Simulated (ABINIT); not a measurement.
Te3As2 (Kalgoorlieite):

```
Te As
1.0
     7.17865   -2.00995    0.00000
     7.17865    2.00995    0.00000
    -0.88117    0.00000    9.85970
Te As
6 4
Direct
  0.62560 0.62560 0.96450
  0.37440 0.37440 0.03550
  0.22230 0.22230 0.66100
  0.77770 0.77770 0.33900
  0.97110 0.97110 0.71320
  0.02890 0.02890 0.28680
  0.38670 0.38670 0.55940
  0.61330 0.61330 0.44060
  0.79740 0.79740 0.85920
  0.20260 0.20260 0.14080
```

Base run:

| Property | Result |
| --- | --- |
| Program | ABINIT 10.8.3 (patched build) |
| Functional | PBE |
| Potentials or basis | JTH PAW PBE v2.0 |
| Cutoff | 408 eV |
| k mesh | 5 × 5 × 2 |
| Occupations | fermi-dirac, width 0.05 eV |
| Spin | no spin polarisation |

Its results: band gap on the k mesh 0.45 eV, indirect (least direct gap 0.52 eV); pressure 2.2 GPa; largest force 0.305 eV/Å.

**Question.** The run is repeated on the same cell with these changes: functional from PBE to PBEsol. What comes out?

**Answer.** Band gap on the k mesh 0.43 eV, indirect (least direct gap 0.50 eV); pressure -0.6 GPa; largest force 0.241 eV/Å.

PBEsol binds more tightly than PBE, so the same cell stands under less pressure.

Caveats: spin-orbit coupling is left out, which moves the levels of the heavy elements; the PAW data sets were made with another functional, which shifts forces and pressure a little (some runs).

Wall-clock times with 10 atoms in the input: PBE band structure, 11 min on one thread of Intel Xeon 6975P-C (Granite Rapids); PBEsol band structure, 23 min on one thread of Arm Neoverse N1. Launch command: `abinit run.abi > log 2>&1`. Each time covers all that its run computed. The hosts were shared, so the times are rough.
